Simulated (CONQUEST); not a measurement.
SiC (Moissanite 3C):

```xyz
4
Lattice="3.0816 0.0000 0.0000 0.0000 3.0816 0.0000 0.0000 0.0000 4.3580" Properties=species:S:1:pos:R:3 pbc="T T T"
Si    1.5299    1.6139    2.1758
Si    3.0707    0.0731    4.3548
C     0.0183    1.5994    1.1506
C     1.5591    0.0586    3.3296
```

The cell isn't the ideal one: atoms moved at random, drawn with an rms of 0.05 Å.

Base run:

```yaml
Program: CONQUEST 1.3
Functional: PBE
Potentials_or_basis: PseudoDojo NC PBE, DZP, multi-site functions of range 8 bohr, grid cutoff 120 Ha
k_mesh: 9 × 9 × 6
Occupations: fermi-dirac, width 0.05 eV
Spin: no spin polarisation
```

Its results: band gap on the k mesh 1.38 eV; pressure 8.0 GPa; largest force 1.542 eV/Å.

The run is repeated on the same cell with these changes: potentials or basis from PseudoDojo NC PBE, DZP, multi-site functions of range 8 bohr, grid cutoff 120 Ha to PseudoDojo NC PBE, DZP, multi-site functions of range 10 bohr, grid cutoff 120 Ha. What comes out?

Band gap on the k mesh 1.04 eV; pressure 6.9 GPa; largest force 1.506 eV/Å.

Caveats: multi-site functions contract the basis, which raises the energy a little and makes forces and stress less exact; an odd mesh through Γ misses points on the zone boundary, where band edges often lie; the basis of atomic orbitals isn't converged, which shifts pressures, moduli and gaps.

Of two timed runs behind this (PBE single point), the shorter took 59 s of wall time and the longer 77 s, on one thread of Intel Xeon 6975P-C (Granite Rapids). Launch command: `Conquest`. The hosts were shared with other jobs, which can slow a run.
